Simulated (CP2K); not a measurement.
Crystal: MgO2.

```
Mg O
1.0
     4.82861    0.00000    0.00000
     0.00000    4.82861    0.00000
     0.00000    0.00000    4.82861
Mg O
4 8
Direct
  0.00000 0.00000 0.00000
  0.50000 0.00000 0.50000
  0.50000 0.50000 0.00000
  0.00000 0.50000 0.50000
  0.58942 0.91058 0.08942
  0.91058 0.08942 0.58942
  0.08942 0.58942 0.91058
  0.41058 0.41058 0.41058
  0.58942 0.58942 0.58942
  0.91058 0.41058 0.08942
  0.08942 0.91058 0.41058
  0.41058 0.08942 0.91058
```

The cell is a database's computed one.

Program: CP2K 2026.2. Alike in all runs: task band structure; no spin polarisation; cell as given; k mesh 6 × 6 × 6.

Question: Order these runs on this cell by their pressure, lowest first.
A. level r2SCAN; potentials or basis POTENTIAL_UZH Mg GTH-SCAN-q10, O GTH-SCAN-q6; TZVP-MOLOPT-SCAN-GTH basis; smearing fermi-dirac 0.0259 eV; NGRIDS 5; points a segment of the path (NPOINTS) 6; bands added on the path 4
B. level PBE; potentials or basis POTENTIAL_UZH Mg GTH-PBE-q10, O GTH-PBE-q6; TZVP-MOLOPT-PBE-GTH basis; smearing fermi-dirac 0.1 eV; NGRIDS 5; points a segment of the path (NPOINTS) 6; bands added on the path 2
C. level PBEsol; potentials or basis POTENTIAL_UZH Mg GTH-PBE-q10, O GTH-PBE-q6; TZVP-MOLOPT-PBE-GTH basis; smearing fermi-dirac 0.05 eV; NGRIDS 4; points a segment of the path (NPOINTS) 8; bands added on the path 2
D. level LDA; potentials or basis GTH_POTENTIALS Mg GTH-PADE-q10, O GTH-PADE-q6; TZVP-MOLOPT-PBE-GTH basis; smearing fermi-dirac 0.05 eV; NGRIDS 5; points a segment of the path (NPOINTS) 10; bands added on the path 2

Answer: D (-2.2 GPa), A (2.5 GPa), C (4.3 GPa), B (8.7 GPa).

Caveats: the basis of atomic orbitals isn't converged, which shifts pressures, moduli and gaps; the potentials were made for another functional, which shifts forces and pressure (some runs).

Wall time of the runs with 12 atoms in the input: LDA band structure, 9.5 s; PBE band structure, 12 s; PBEsol band structure, 19 s; r2SCAN band structure, 35 s. They ran on 8 MPI ranks of Intel Xeon 6975P-C (Granite Rapids). Launch command: `OMP_NUM_THREADS=1 mpirun -n 8 cp2k.psmp -i mgo2_bands.inp -o mgo2_bands.out`. The times give a sense of scale, and aren't a controlled comparison. The hosts were shared, so the times are rough.
